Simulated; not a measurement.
# GeSe2 (I-42d): equation of state

The task here is to estimate one member of a computed series from the others.

Program: an electronic-structure code. Level of theory: DFT PBE, scalar-relativistic, plane waves, PAW. These are calculated values, not measurements.

## Starting point

The structure is tetragonal, space group I-42d (No. 122). The conventional cell has a = 6.070 Å, b = 6.070 Å, c = 9.649 Å, α = 90.00°, β = 90.00°, γ = 90.00°. Ge (site symmetry -4) is surrounded by 4 Se at 2.40 Å. Around Se (site symmetry 2) lie 2 Ge at 2.40 Å.

As a file:

```xyz
6
Lattice="-3.0350 3.0350 4.8247 3.0350 -3.0350 4.8247 3.0350 3.0350 -4.8247" Properties=species:S:1:pos:R:3 pbc="T T T"
Ge    0.0000    0.0000    4.8247
Ge    3.0350    0.0000    2.4124
Se    1.4177   -1.5173    6.0311
Se    1.5177    1.6173   -1.2064
Se    1.6173    4.5523    1.2064
Se    1.5173    1.4177    3.6183
```

An earlier run at PBE left this cell at 29.627 Å³/atom and 0.00 GPa (8×8×8 mesh).

Volume factors to run: 0.980, 1.020, 0.960, 1.040.

The first run:

Input file input.yaml:

```yaml
crystal:
  lattice:
    - [-3.0146065106, 3.0146065106, 4.7923375479]
    - [3.0146065106, -3.0146065106, 4.7923375479]
    - [3.0146065106, 3.0146065106, -4.7923375479]
  atoms:
    - { symbol: Ge, position: [0.5, 0.5, 0.0] }
    - { symbol: Ge, position: [0.25, 0.75, 0.5] }
    - { symbol: Se, position: [0.3750525613, 0.858577994, -0.0164116695] }
    - { symbol: Se, position: [0.141422006, 0.1250103365, 0.5164745673] }
    - { symbol: Se, position: [0.8749896635, 0.3914642308, 1.0164116695] }
    - { symbol: Se, position: [0.6085357692, 0.6249474387, 0.4835254327] }
basis:
  ecutwfc: 420
  ecutrho_ratio: 4
kpoints:
  mp_grid: { grid: [8, 8, 8] }
hamiltonian:
  xc: pbe
scf:
  occupations: { method: gaussian, width: 0.05 }
output:
  forces: true
  stress: true
  eigenvalues: true
relax:
  f_tol: 0.01
  max_steps: 40
  cell: { stress_tol: 0.1, fix: [volume] }
```

The run is started by

```
dft run input.yaml --threads 4 --pin off --max-ram 7168MiB --backend cpu --events-out ev --progress --plain --runs-dir out
```

Steps of the session up to this table: At 0.980 of the relaxed volume; Volume × 1.020; Scaling the volume by 0.960; Volume × 1.040.

One of the session's tables, all rows but one given; the rest of the session is left out.

```
volume (Å³/atom)  energy (meV/atom)  pressure (GPa)  gap (eV)
          28.442               2.21            0.61      1.52
          29.035               0.60            0.33      1.58
          29.627               0.00            0.00      1.64
          30.220                  ?               ?         ?
          30.812               1.92           -0.52      1.70
```

Q: Estimate the row for volume (Å³/atom) = 30.220 from the others.

Worked estimate for «energy (meV/atom)». A straight line through the neighbours (29.627, 0.00) and (30.812, 1.92) gives 0.00 + (1.92 − 0.00) × (30.220 − 29.627) / (30.812 − 29.627) = 0.96; a parabola fitted to 3 rows on both sides gives 0.44.

As computed: energy (meV/atom): 0.50; pressure (GPa): -0.29; gap (eV): 1.69. In «energy (meV/atom)» the line misses by +0.46 and the parabola by -0.06.

volume (Å³/atom), energy (meV/atom) and a bar:
```
    28.44        2.2 ##############################
    29.03        0.6 ########
    29.63        0.0 
    30.22        0.5 #######
    30.81        1.9 ##########################
```

Limits of these values: Warnings in the runs' records: structure snapped to symmetry, near symmetry operation missed by atoms.

Wall-clock times with 6 atoms in the input, where recorded: PBE fixed-volume relaxation (4 runs), 60 s to 1.8 min each; PBE single point, 2.3 min. They ran on 4 threads of Arm Neoverse V2. The times give a sense of scale, and aren't a controlled comparison. The hosts were shared, so the times are rough. The program was a development build.
